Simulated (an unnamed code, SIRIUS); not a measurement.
Given: the input of a run of SIRIUS 7.12.0 on NbRu. Atoms were shifted at random by some hundredths of an Å from the given cell, which wasn't relaxed again for these runs. 

File sirius.json:

```json
{
  "control": {
    "processing_unit": "cpu",
    "verbosity": 2,
    "num_bands_to_print": 23,
    "print_forces": true,
    "print_stress": true
  },
  "parameters": {
    "electronic_structure_method": "pseudopotential",
    "xc_functionals": ["XC_GGA_X_PBE_SOL", "XC_GGA_C_PBE_SOL"],
    "gk_cutoff": 9.2,
    "pw_cutoff": 18.4,
    "ngridk": [9, 9, 8],
    "shiftk": [0, 0, 0],
    "smearing": "fermi_dirac",
    "smearing_width": 0.0018374661,
    "num_bands": 23,
    "num_mag_dims": 0,
    "num_dft_iter": 100,
    "energy_tol": 1e-08,
    "density_tol": 1e-06
  },
  "iterative_solver": {
    "type": "davidson",
    "min_tolerance": 1e-10
  },
  "mixer": {
    "type": "anderson",
    "beta": 0.7,
    "max_history": 8
  },
  "settings": {
    "tol_ne": 1e-10,
    "pseudo_grid_cutoff": 6.5
  },
  "unit_cell": {
    "lattice_vectors": [
      [1.0, 0.0, 0.0],
      [0.0, 1.0, 0.0],
      [0.0, 0.0, 1.126666666667]
    ],
    "lattice_vectors_scale": 5.6691783739,
    "atom_coordinate_units": "lattice",
    "atom_types": ["Ru", "Nb"],
    "atom_files": {
      "Ru": "Ru.json",
      "Nb": "Nb.json"
    },
    "atoms": {
      "Ru": [
        [0.497611, 0.511628, 0.510259]
      ],
      "Nb": [
        [-0.011789, -0.003151, -0.009431]
      ]
    }
  }
}
```

Potentials or basis: PseudoDojo 0.4.1 PBEsol standard (scalar relativistic).

The run is started by

```bash
$ upf_to_json Ru.upf
$ upf_to_json Nb.upf
$ OMP_NUM_THREADS=1 sirius.scf --input=sirius.json --output=out.json --task=0
```

Problem. Translate it to the unnamed code. Potentials or basis there: all-electron LAPW, scalar-relativistic.

Solution. As run (cutoffs and basis follow the program's own potentials, and thresholds, step limits or extra output files can differ):

Contents of input.yaml:

```yaml
crystal:
  lattice:
    - [3.0, 0.0, 0.0]
    - [0.0, 3.0, 0.0]
    - [0.0, 0.0, 3.38]
  atoms:
    - { symbol: Ru, position: [0.497611, 0.511628, 0.510259] }
    - { symbol: Nb, position: [-0.011789, -0.003151, -0.009431] }
kpoints:
  mp_grid: { grid: [9, 9, 8] }
scf:
  occupations: { method: fermi_dirac, width: 0.05 }
hamiltonian:
  xc: pbesol
  pseudopotentials: { kind: all_electron, lapw: { basis_error: 0.001 } }
output:
  forces: true
  stress: true
  eigenvalues: true
  populations: true
```

Potentials or basis: all-electron LAPW, scalar-relativistic.

Run with:

```sh
$ dft run input.yaml --threads 1 --pin off --max-ram 3072MiB --backend cpu --events-out ev --progress --plain --runs-dir out
```

Both were run:

|  | SIRIUS | unnamed code |
| --- | --- | --- |
| Pressure | 5.5 GPa | 5.2 GPa |
| Largest force | 0.380 eV/Å | 0.376 eV/Å |

Where the unnamed code's input types no cutoff or centring, it takes its own default and a Γ-centred mesh.

Pressure is positive in compression.

Wall-clock times with 2 atoms in the input: PBEsol single point in the unnamed code, 2.5 min on one thread of Arm Neoverse V2. The hosts were shared, and the unnamed code was a development build.
